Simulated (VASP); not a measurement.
# TiB (R3m) in VASP: further runs

The runs below take TiB through single point, with PBE.

Everything below comes from runs of VASP 6.6.1. Logs are shortened: lines on timing, memory, paths and dates and some standing lists are left out, and cuts for length are marked.

### 1 The cell of the first run

Symmetry: R3m, No. 160, trigonal system. Conventional cell: a = 2.971 Å, b = 2.971 Å, c = 7.278 Å, α = 90.00°, β = 90.00°, γ = 120.00°. Around Ti (site symmetry 3m) lie 4 B at 1.78 to 1.97 Å. B (site symmetry 3m) is surrounded by 4 Ti at 1.78 to 1.97 Å.

### 2 Single point, PBE

Contents of INCAR:

```
SYSTEM = TiB
ALGO = Fast
EDIFF = 1E-7
ENCUT = 520
GGA = PE
ISIF = 2
ISMEAR = 0
LASPH = .TRUE.
LCHARG = .FALSE.
LREAL = .FALSE.
LWAVE = .FALSE.
NBANDS = 14
NELM = 100
PREC = Accurate
SIGMA = 0.15
```

Contents of KPOINTS:

```
k-points
0
G
  20 20 20
  0 0 0
```

Contents of POSCAR:

```
TiB
1.0
    0.0000000000      2.1010000000      2.1010000000
    2.1010000000      0.0000000000      2.1010000000
    2.1010000000      2.1010000000      0.0000000000
Ti B
1 1
Direct
    0.8118295148      0.7293901617      0.7293901617
    0.0000000000      0.0000000000      0.0000000000
```

Potentials or basis: VASP PAW PBE potentials, release 64 (Ti_sv, B).

Command:

```bash
$ cat potpaw_PBE.64/Ti_sv/POTCAR potpaw_PBE.64/B/POTCAR > POTCAR
$ mpirun -np 1 vasp_std > vasp.out
```

OUTCAR:

```text
SYSTEM = TiB
   EDIFF = 1E-7
   ENCUT = 520
   GGA = PE
   ISIF = 2
   ISMEAR = 0
   LASPH = .TRUE.
   LREAL = .FALSE.
   NELM = 100
   PREC = Accurate

 ion  position               nearest neighbor table
   1  0.812  0.729  0.729-   2 1.78   2 1.78   2 1.78   2 1.97
   2  0.000  0.000  0.000-   1 1.78   1 1.78   1 1.78   1 1.97

  LATTYP: Found a face centered cubic cell.
 ALAT       =     4.2020000000

  Lattice vectors:

 A1 = (   0.0000000000,   2.1010000000,   2.1010000000)
 A2 = (   2.1010000000,   0.0000000000,   2.1010000000)
 A3 = (   2.1010000000,   2.1010000000,   0.0000000000)

Analysis of symmetry for initial positions (statically):
=====================================================================
 Subroutine PRICEL returns:
 Original cell was already a primitive cell.

 Routine SETGRP: Setting up the symmetry group for a
 face centered cubic supercell.

 Subroutine GETGRP returns: Found  6 space group operations
 (whereof  6 operations were pure point group operations)
 out of a pool of 48 trial point group operations.

The static configuration has the point symmetry C_3v.

Analysis of symmetry for dynamics (positions and initial velocities):
=====================================================================
 Subroutine PRICEL returns:
 Original cell was already a primitive cell.

 Routine SETGRP: Setting up the symmetry group for a
 face centered cubic supercell.

 Subroutine GETGRP returns: Found  6 space group operations
 (whereof  6 operations were pure point group operations)
 out of a pool of 48 trial point group operations.

The dynamic configuration has the point symmetry C_3v.

 Subroutine INISYM returns: Found  6 space group operations
 (whereof  6 operations are pure point group operations),
 and found     1 'primitive' translations

----------------------------------------------------------------------------------------

                                     Primitive cell

  volume of cell :      18.5485

  direct lattice vectors                    reciprocal lattice vectors
     0.000000000  2.101000000  2.101000000    -0.237981913  0.237981913  0.237981913
     2.101000000  0.000000000  2.101000000     0.237981913 -0.237981913  0.237981913
     2.101000000  2.101000000  0.000000000     0.237981913  0.237981913 -0.237981913

  length of vectors
     2.971262695  2.971262695  2.971262695     0.412196765  0.412196765  0.412196765

  position of ions in fractional coordinates (direct lattice)
     0.811829515  0.729390162  0.729390162
     0.000000000  0.000000000  0.000000000

  ion indices of the primitive-cell ions
   primitive index   ion index
                 1           1
                 2           2

----------------------------------------------------------------------------------------

 KPOINTS: k-points

Automatic generation of k-mesh.
 Grid dimensions read from file:
 generate k-points for:   20   20   20

 Generating k-lattice:

  Cartesian coordinates                     Fractional coordinates (reciprocal lattice)
    -0.011899096  0.011899096  0.011899096     0.050000000  0.000000000  0.000000000
     0.011899096 -0.011899096  0.011899096     0.000000000  0.050000000  0.000000000
     0.011899096  0.011899096 -0.011899096     0.000000000  0.000000000  0.050000000

  Length of vectors
     0.020609838  0.020609838  0.020609838

  Shift w.r.t. Gamma in fractional coordinates (k-lattice)
     0.000000000  0.000000000  0.000000000

 Subroutine IBZKPT returns following result:
 ===========================================

 Found    781 irreducible k-points:

 Following reciprocal coordinates:
            Coordinates               Weight
  0.000000  0.000000  0.000000      1.000000
  0.050000  0.000000  0.000000      2.000000
  0.000000  0.050000  0.000000      6.000000
  0.100000  0.000000  0.000000      2.000000
  0.000000  0.100000  0.000000      6.000000
  0.150000  0.000000  0.000000      2.000000
[... 16 lines left out ...]
  0.100000  0.050000  0.000000      6.000000
  0.000000  0.100000  0.050000     12.000000
 [... further k-points ...]
   k-points           NKPTS =    781   k-points in BZ     NKDIM =    781   number of bands    NBANDS=     14
   number of dos      NEDOS =    301   number of ions     NIONS =      2
   total plane-waves  NPLWV =  13824
   dimension x,y,z NGX =    24 NGY =   24 NGZ =   24
   dimension x,y,z NGXF=    48 NGYF=   48 NGZF=   48
   ions per type =               1   1
   NGX,Y,Z   is equivalent  to a cutoff of  13.43, 13.43, 13.43 a.u.
   NGXF,Y,Z  is equivalent  to a cutoff of  26.86, 26.86, 26.86 a.u.
 SYSTEM =  TiB
   PREC   = accura    normal or accurate (medium, high low for compatibility)
   ISTART =      0    job   : 0-new  1-cont  2-samecut
   ICHARG =      2    charge: 1-file 2-atom 10-const
   ISPIN  =      1    spin polarized calculation?
   LNONCOLLINEAR =      F non collinear calculations
   LSORBIT =      F    spin-orbit coupling
   LASPH  =      T    aspherical Exc in radial PAW
   ENCUT  =  520.0 eV  38.22 Ry    6.18 a.u.   5.52  5.52  5.52*2*pi/ulx,y,z
   NELM   =    100;   NELMIN=  2; NELMDL= -5     # of ELM steps
   EDIFF  = 0.1E-06   stopping-criterion for ELM
   LREAL  =      F    real-space projection
   EDIFFG = 0.1E-05   stopping-criterion for IOM
   NSW    =      0    number of steps for IOM
   IBRION =     -1    ionic relax: 0-MD 1-quasi-New 2-CG
   NFREE  =      0    steps in history (QN), initial steepest desc. (CG)
   ISIF   =      2    stress and relaxation
   ISYM   =      2    0-nonsym 1-usesym 2-fastsym
   POTIM  = 0.5000    time-step for ionic-motion
   TEBEG  =    0.0;   TEEND  =   0.0 temperature during run
   PSTRESS=    0.0 pullay stress
   NELECT =      15.0000    total number of electrons
   NUPDOWN=      -1.0000    fix difference up-down
   EMIN   =  10.00;   EMAX   =-10.00  energy-range for DOS
   EFERMI =   0.00;   METHOD = LEGACY
   ISMEAR =     0;   SIGMA  =   0.15  broadening in eV -4-tet -1-fermi 0-gaus
   EFERMI_NEDOS =   21; number of points for ismear=-14 and -15
   IALGO  =     68    algorithm
   IMIX   =      4    mixing-type and parameters
     AMIX     =   0.40;   BMIX     =  1.00
     AMIX_MAG =   1.60;   BMIX_MAG =  1.00
  volume/ion in A,a.u.               =       9.27        62.59
  Fermi-wavevector in a.u.,A,eV,Ry     =   1.525232  2.882270 31.651671  2.326332
  Thomas-Fermi vector in A             =   2.633430
   LORBIT       =      0    0 simple, 1 ext, 2 COOP (PROOUT), +10 PAW based schemes
   GGA     = PE    functional components
   LHFCALC =     F    Hartree Fock is set to
   AEXX    =    0.0000 exact exchange contribution
   IVDW    =     0    specifies the selected vdW correction
   LEPSILON=     F    determine dielectric tensor
   LRPA    =     F    only Hartree local field effects (RPA)
 non-spin polarized calculation
 RMM-DIIS sequential band-by-band and
 Gauss-broadening in eV      SIGMA  =   0.15
  energy-cutoff  :      520.00
  volume of cell :       18.55
 maximum number of plane-waves:       531
 NGX is ok and might be reduce to    24
   NGX = 11   NGY = 11   NGZ = 11

 number of electron      14.9999998 magnetization

 Free energy of the ion-electron system (eV)
  ---------------------------------------------------
  ext. energy  EPLUGINS =         0.00000000
  ---------------------------------------------------
  free energy    TOTEN  =        -9.82974067 eV

  energy without entropy =       -9.81897967  energy(sigma->0) =       -9.82436017

 E-fermi :   9.3388     XC(G=0): -12.7606

 val. band max:        9.3387008803   @ k =   0.0000   0.4500   0.3500
 cond. band min:       9.3408190812   @ k =   0.2000   0.0000   0.5000
 fundamental gap:      0.0021182009
 Fermi energy:         9.3387670238

 k-point     1 :       0.0000    0.0000    0.0000
  band No.  band energies     occupation
      1     -45.5688      2.00000
      2     -21.7315      2.00000
      3     -21.7315      2.00000
      4     -21.5644      2.00000
      5       0.2764      2.00000
      6       7.2025      2.00000
      7       7.2025      2.00000
      8       7.8189      2.00000
      9      12.5797      0.00000
     10      12.5797      0.00000
     11      19.6067      0.00000
     12      22.4005      0.00000
     13      22.9889      0.00000
     14      22.9889      0.00000

 k-point     2 :       0.0500    0.0000    0.0000
  band No.  band energies     occupation
      1     -45.5660      2.00000
      2     -21.7342      2.00000
      3     -21.7342      2.00000
      4     -21.5837      2.00000
      5       0.3440      2.00000
      6       7.2234      2.00000
      7       7.2234      2.00000
      8       7.7722      2.00000
      9      12.5613      0.00000
     10      12.5613      0.00000
     11      19.6514      0.00000
     12      22.3608      0.00000
     13      23.0012      0.00000
     14      23.0012      0.00000

 k-point     3 :       0.0000    0.0500    0.0000
  band No.  band energies     occupation
      1     -45.5661      2.00000
      2     -21.7499      2.00000
      3     -21.7348      2.00000
      4     -21.5686      2.00000
      5       0.3489      2.00000
      6       7.1793      2.00000
      7       7.2479      2.00000
      8       7.8402      2.00000
      9      12.5426      0.00000
     10      12.5433      0.00000
     11      19.6418      0.00000
     12      22.4629      0.00000
     13      22.8710      0.00000
     14      22.9681      0.00000
[... 324 lines left out ...]
 k-point    23 :       0.1000    0.0500    0.0000
  band No.  band energies     occupation
      1     -45.5588      2.00000
      2     -21.7515      2.00000
      3     -21.7484      2.00000
      4     -21.6172      2.00000
      5       0.5263      2.00000
      6       7.2021      2.00000
      7       7.3058      2.00000
      8       7.7497      2.00000
      9      12.3543      0.00000
     10      12.6450      0.00000
     11      19.7354      0.00000
     12      22.3842      0.00000
     13      22.8424      0.00000
     14      23.0083      0.00000

 k-point    24 :       0.0000    0.1000    0.0500
  band No.  band energies     occupation
      1     -45.5588      2.00000
      2     -21.7857      2.00000
      3     -21.7457      2.00000
      4     -21.5882      2.00000
      5       0.5359      2.00000
      6       7.1303      2.00000
      7       7.3525      2.00000
      8       7.8700      2.00000
      9      12.3183      0.00000
     10      12.6109      0.00000
     11      19.7194      0.00000
     12      22.4763      0.00000
     13      22.7086      0.00000
     14      22.9233      0.00000

 [... further k-points ...]

------------------------ aborting loop because EDIFF is reached ----------------------------------------

  FORCE on cell =-STRESS in cart. coord.  units (eV):
  Direction    XX          YY          ZZ          XY          YZ          ZX
  --------------------------------------------------------------------------------------
  -------------------------------------------------------------------------------------
  Total       13.9608018     13.9608018     13.9608018      2.5999241     -2.5999241      2.5999241
  in kB     1205.9041554   1205.9041554   1205.9041554    224.5758714   -224.5758714    224.5758714
  external PRESSURE =    1205.9041554 kB  Pullay stress =       0.0000000 kB

 VOLUME and BASIS-vectors are now :
 -----------------------------------------------------------------------------
  energy-cutoff  :      520.00
  volume of cell :       18.55
      direct lattice vectors                 reciprocal lattice vectors
     0.000000000  2.101000000  2.101000000    -0.237981913  0.237981913  0.237981913
     2.101000000  0.000000000  2.101000000     0.237981913 -0.237981913  0.237981913
     2.101000000  2.101000000  0.000000000     0.237981913  0.237981913 -0.237981913

 POSITION                                       TOTAL-FORCE (eV/Angst)
 -----------------------------------------------------------------------------------
      3.06490      3.23810      3.23810         1.233081     -1.233081     -1.233081
      0.00000      0.00000      0.00000        -1.233081      1.233081      1.233081
 -----------------------------------------------------------------------------------
    total drift:                                0.000118     -0.000117     -0.000117

  FREE ENERGIE OF THE ION-ELECTRON SYSTEM (eV)
  ---------------------------------------------------
  free  energy   TOTEN  =        -9.8297406697 eV

  energy  without entropy=       -9.8189796670  energy(sigma->0) =       -9.82436017
```

It took 3.4 min on 1 thread of Intel Xeon Platinum 8559C (Emerald Rapids), shared host; peak memory 0.33 GiB.

Results:

```
Free energy            : -9.8297 eV
Pressure               : 120.6 GPa
Largest force          : 2.136 eV/Å
Band gap on the k mesh : none (metal or under the smearing width)
```

Forces on the atoms (eV/Å):
```
Ti   1.233 -1.233 -1.233
B   -1.233  1.233  1.233
```

Stress tensor (GPa, compression positive):
```
120.59  22.46  22.46
 22.46 120.59 -22.46
 22.46 -22.46 120.59
```

Caveat: the pressure on the cell as given is tens of GPa; forces of over 1 eV/Å show positions far from the minimum, so gaps and moduli don't describe the material at rest.

### 3 Single point, PBE

Contents of INCAR:

```
SYSTEM = TiB
  PREC = Accurate
  ENCUT = 520
  EDIFF = 1E-6
  ISMEAR = 0
  SIGMA = 0.15
  LREAL = .False.
  LASPH = .True.
  NELM = 100
  ALGO = Fast
  ISIF = 2
  LWAVE = .False.
  LCHARG = .True.
  GGA = PE
  LELF = .True.
  LVHAR = .True.
  NBANDS = 14
```

Contents of KPOINTS:

```
regular mesh
0
Gamma
  20 20 20
  0 0 0
```

POSCAR: that of step 2 with these lines changed.

```diff
@@ -8,3 +8,3 @@
 Direct
-    0.8118295148      0.7293901617      0.7293901617
+    0.6881704852      0.7706098383      0.7706098383
     0.0000000000      0.0000000000      0.0000000000
```

Potentials or basis: VASP PAW PBE potentials, release 64 (Ti_sv, B).

Command:

```bash
$ cat potpaw_PBE.64/Ti_sv/POTCAR potpaw_PBE.64/B/POTCAR > POTCAR
$ mpirun -np 1 vasp_std > vasp.out
```

Run time: 3.7 min. Hardware: 1 thread of Intel Xeon Platinum 8559C (Emerald Rapids), shared host; peak memory 0.33 GiB.

Results (log left out):

```
Free energy            : -9.7347 eV
Pressure               : 120.9 GPa
Largest force          : 4.348 eV/Å
Band gap on the k mesh : none (metal or under the smearing width)
```

Forces on the atoms (eV/Å):
```
Ti  -2.510  2.510  2.510
B    2.510 -2.510 -2.510
```

Stress tensor (GPa, compression positive):
```
120.87 -25.75 -25.75
-25.75 120.87  25.75
-25.75  25.75 120.87
```

Levels at points of the mesh, in eV from the Fermi level:
```
           k point  band 4  band 5  band 6  band 7  band 8  band 9  band 10  band 11  band 12  band 13
(0.00, 0.00, 0.00)  -30.93   -9.05   -2.13   -1.85   -1.85    3.24     3.24    11.52    12.05    12.05
(0.50, 0.00, 0.00)  -31.06   -5.41   -2.11   -0.73   -0.73    4.15     4.15     4.63     8.80     8.80
(0.00, 0.50, 0.00)  -31.03   -5.72   -2.65   -1.79   -1.04    3.78     4.42     6.33     9.99    10.94
(0.50, 0.50, 0.00)  -31.24   -4.92   -4.16    0.93    1.66    2.18     4.64     5.69     6.53     7.71
```

Caveat: the pressure on the cell as given is tens of GPa; forces of over 1 eV/Å show positions far from the minimum, so gaps and moduli don't describe the material at rest.
